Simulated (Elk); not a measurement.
**GdAg: Fourier components of the all-electron density**

```yaml
crystal:
  lattice:
    - [3.65400, 0.00000, 0.00000]
    - [0.00000, 3.65400, 0.00000]
    - [0.00000, 0.00000, 3.65400]
  atoms:
    - { symbol: Gd, position: [0.00000, 0.00000, 0.00000] }
    - { symbol: Ag, position: [0.50000, 0.50000, 0.50000] }
```

Atoms are numbered in the order listed.

The cell is the one relaxed in the Materials Project (mp-542779), not relaxed further here; entries there can be hypothetical.

Semilocal functionals without a Hubbard term describe localised f shells poorly; where the shell is localised, the real material differs.

Runs of this kind can end on a higher state of the open shell or of the magnetic order, so this needn't be the ground state of the method.

No spin–orbit coupling, which matters for the heavy atoms here.

Method: DFT, PBE, all-electron APW+lo, Dirac cores, scalar-relativistic bands (Elk 11.2.3 with local patches).

Settings: a Γ-centred 8×8×8 k mesh, Fermi–Dirac smearing of 0.0544 eV, R·Kmax = 8 on the mean sphere radius, lmax = 10, spin-polarised from start moments Gd1 up, ending with a cell moment of 7.03 μB; no run of a second program bears this one out, and levels, gaps and moments can depend on Elk's basis and start.

|F| is in electrons for the cell listed above (2 atoms), for atoms at rest (no thermal factor, no anomalous dispersion); h k l refer to that cell's reciprocal vectors, one member of each set of equal d and |F|.

Task: List the first reflections with d and |F|.

Result: 
| h k l | count | d (Å) | sin θ/λ (1/Å) | F modulus (e) |
| --- | --- | --- | --- | --- |
| 1 0 0 | 6 | 3.6540 | 0.137 | 15.09 |
| 1 -1 0 | 12 | 2.5838 | 0.194 | 91.27 |
| 1 1 1 | 8 | 2.1096 | 0.237 | 14.45 |
| 0 0 2 | 6 | 1.8270 | 0.274 | 81.26 |
| 1 2 0 | 24 | 1.6341 | 0.306 | 13.55 |
| 1 -2 1 | 24 | 1.4917 | 0.335 | 74.40 |
| 0 2 -2 | 12 | 1.2919 | 0.387 | 69.15 |
| 0 3 0 | 6 | 1.2180 | 0.411 | 12.25 |
| 1 -2 2 | 24 | 1.2180 | 0.411 | 12.28 |
| 3 1 0 | 24 | 1.1555 | 0.433 | 65.00 |
| 1 -3 1 | 24 | 1.1017 | 0.454 | 11.74 |
| 2 -2 -2 | 8 | 1.0548 | 0.474 | 61.65 |
| 3 -2 0 | 24 | 1.0134 | 0.493 | 11.26 |
| 3 -1 -2 | 48 | 0.9766 | 0.512 | 58.83 |
| 0 4 0 | 6 | 0.9135 | 0.547 | 56.43 |
| 2 -2 -3 | 24 | 0.8862 | 0.564 | 10.36 |
| 4 -1 0 | 24 | 0.8862 | 0.564 | 10.34 |
| 1 1 4 | 24 | 0.8613 | 0.581 | 54.33 |
| 3 0 3 | 12 | 0.8613 | 0.581 | 54.33 |
| 1 3 -3 | 24 | 0.8383 | 0.596 | 9.92 |
| 0 2 4 | 24 | 0.8171 | 0.612 | 52.48 |
| 1 4 -2 | 48 | 0.7974 | 0.627 | 9.50 |
| 3 2 3 | 24 | 0.7790 | 0.642 | 50.83 |
| 4 2 2 | 24 | 0.7459 | 0.670 | 49.34 |
| 3 0 4 | 24 | 0.7308 | 0.684 | 8.73 |
| 5 0 0 | 6 | 0.7308 | 0.684 | 8.73 |
| 1 3 4 | 48 | 0.7166 | 0.698 | 47.97 |
| 5 0 -1 | 24 | 0.7166 | 0.698 | 47.98 |
| 3 -3 3 | 8 | 0.7032 | 0.711 | 8.39 |
| 5 1 -1 | 24 | 0.7032 | 0.711 | 8.38 |

Task: What is F(000)?

Result: The number of electrons in the cell, 111.

Cost: the Elk run behind this (2 atoms in its input) took 3.2 min on one thread of Arm Neoverse V1. The command was `OMP_NUM_THREADS=1 elk`. The host was shared with other jobs, which can slow a run.
